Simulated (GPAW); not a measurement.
The system is SrFeO3.

```
Sr Fe O
1.0
     3.82881    0.00000    0.00000
     0.00000    3.82881    0.00000
     0.00000    0.00000    3.82881
Sr Fe O
1 1 3
Direct
  0.00000 0.00000 0.00000
  0.50000 0.50000 0.50000
  0.50000 0.50000 0.00000
  0.50000 0.00000 0.50000
  0.00000 0.50000 0.50000
```

The cell is a database's computed one.

Program: GPAW 26.7.0. Alike in all runs: spin collinear, ferromagnetic start; cell as given; cutoff (eV) 800; smearing fermi-dirac 0.05 eV.

Question: Order these runs on this cell by their pressure, lowest first.
A. level PBE; potentials or basis GPAW PAW data sets (gpaw-data 1.2.1), pw; k mesh 7 × 7 × 7
B. level r2SCAN+U; potentials or basis GPAW PAW data sets (gpaw-data 1.2.1), pw; U Fe d U = 3 eV; k mesh 5 × 5 × 5; band path GXMGRX,MR; band points 100
C. level LDA; potentials or basis PAW data sets generated in the run's folder for this functional, pw; k mesh 5 × 5 × 5; band path GXMGRX,MR; band points 60

Answer: C (-11.8 GPa), A (3.2 GPa), B (5.9 GPa).

Caveats: a cell with one magnetic atom can't hold antiferromagnetic order, which such compounds often take; the PAW data sets were made with another functional, which shifts forces and pressure a little (some runs).

Wall times with 5 atoms in the input: PBE single point, 68 s; LDA band structure, 2.4 min; r2SCAN+U band structure, 8.5 min. They ran on one thread of Arm Neoverse V2. The times give a sense of scale, and aren't a controlled comparison. The hosts were shared with other jobs, which can slow a run.
